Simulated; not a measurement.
Response of CuI to small distortions

```yaml
crystal:
  lattice:
    - [4.31000, 0.00000, 0.00000]
    - [-2.15500, 3.73257, 0.00000]
    - [0.00000, 0.00000, 7.09000]
  atoms:
    - { symbol: Cu, position: [0.33333, 0.66667, 0.00000] }
    - { symbol: Cu, position: [0.66667, 0.33333, 0.50000] }
    - { symbol: I, position: [0.33333, 0.66667, 0.38500] }
    - { symbol: I, position: [0.66667, 0.33333, 0.88500] }
```

Atom numbers follow the list: Cu1, Cu2, I3, I4.

Conventional cell: a = 4.310 Å, b = 4.310 Å, c = 7.090 Å, α = 90.00°, β = 90.00°, γ = 120.00°. Cu (atom 1) has 4 I at 2.62 to 2.73 Å as nearest neighbours. I (atom 3) has 4 Cu at 2.62 to 2.73 Å as nearest neighbours.

The geometry is COD entry 9008867, unchecked; take it as a test cell.

Spin–orbit coupling is left out, though it moves levels of the heavy atoms by tenths of an eV or more.

All numbers below come from an electronic-structure code, DFT, PBEsol, all-electron LAPW, scalar-relativistic.

The runs use a Γ-centred 11×11×6 k mesh, Fermi–Dirac smearing of 0.03 eV, basis error target 1 meV/atom, no spin polarisation.

The unchanged cell is at -3.20 GPa.

x, y and z are the Cartesian axes of the cell as listed; fractional coordinates follow a strain, and an engineering shear is twice the off-diagonal strain component.

(1) One change gave: energy change +2 meV/atom; stress change (xx, yy, zz, yz, xz, xy) 0.04, 0.04, 0.02, -0.31, -0.31, -0.51 GPa, compression positive; change of the force on I4 (0.087, 0.024, -0.006) eV/Å; gap on the k mesh 0.99 → 0.97 eV. Which change was it?
A. equal xy, yz and zx engineering shear strains of -1 %
B. equal xy, yz and zx engineering shear strains of +3 %
C. equal xy, yz and zx engineering shear strains of +2 %
D. equal xy, yz and zx engineering shear strains of -3 %
E. equal xy, yz and zx engineering shear strains of -2 %
F. equal xy, yz and zx engineering shear strains of +1 %

Results:

(1) C. For equal xy, yz and zx engineering shear strains of -2 %: energy change +2 meV/atom; stress change (xx, yy, zz, yz, xz, xy) 0.05, 0.04, 0.02, 0.32, 0.32, 0.52 GPa, compression positive; change of the force on I4 (-0.104, -0.037, -0.007) eV/Å; gap on the k mesh 0.99 → 0.97 eV. For equal xy, yz and zx engineering shear strains of +1 %: energy change under 1 meV/atom; stress change (xx, yy, zz, yz, xz, xy) 0.01, 0.01, 0.01, -0.16, -0.16, -0.25 GPa, compression positive; change of the force on I4 (0.045, 0.014, -0.002) eV/Å; gap on the k mesh 0.99 → 0.98 eV. For equal xy, yz and zx engineering shear strains of +3 %: energy change +4 meV/atom; stress change (xx, yy, zz, yz, xz, xy) 0.10, 0.09, 0.05, -0.46, -0.46, -0.75 GPa, compression positive; change of the force on I4 (0.126, 0.032, -0.014) eV/Å; gap on the k mesh 0.99 → 0.96 eV. For equal xy, yz and zx engineering shear strains of -3 %: energy change +4 meV/atom; stress change (xx, yy, zz, yz, xz, xy) 0.11, 0.08, 0.05, 0.48, 0.48, 0.78 GPa, compression positive; change of the force on I4 (-0.165, -0.060, -0.015) eV/Å; gap on the k mesh 0.99 → 0.96 eV. For equal xy, yz and zx engineering shear strains of -1 %: energy change under 1 meV/atom; stress change (xx, yy, zz, yz, xz, xy) 0.01, 0.01, 0.01, 0.16, 0.16, 0.26 GPa, compression positive; change of the force on I4 (-0.050, -0.017, -0.002) eV/Å; gap on the k mesh 0.99 → 0.98 eV.

Timing: 7 timed runs behind this (inputs of 4 atoms) needed 5.4 to 10 min of wall time each (median 9.5 min), on one thread of Arm Neoverse V2 or Intel Xeon 6975P-C (Granite Rapids). Launch command: `dft run input.yaml --threads 1 --pin off --max-ram 6144MiB --backend cpu --events-out ev --progress --plain --runs-dir out`. The hosts were shared with other jobs. The program was a development build.
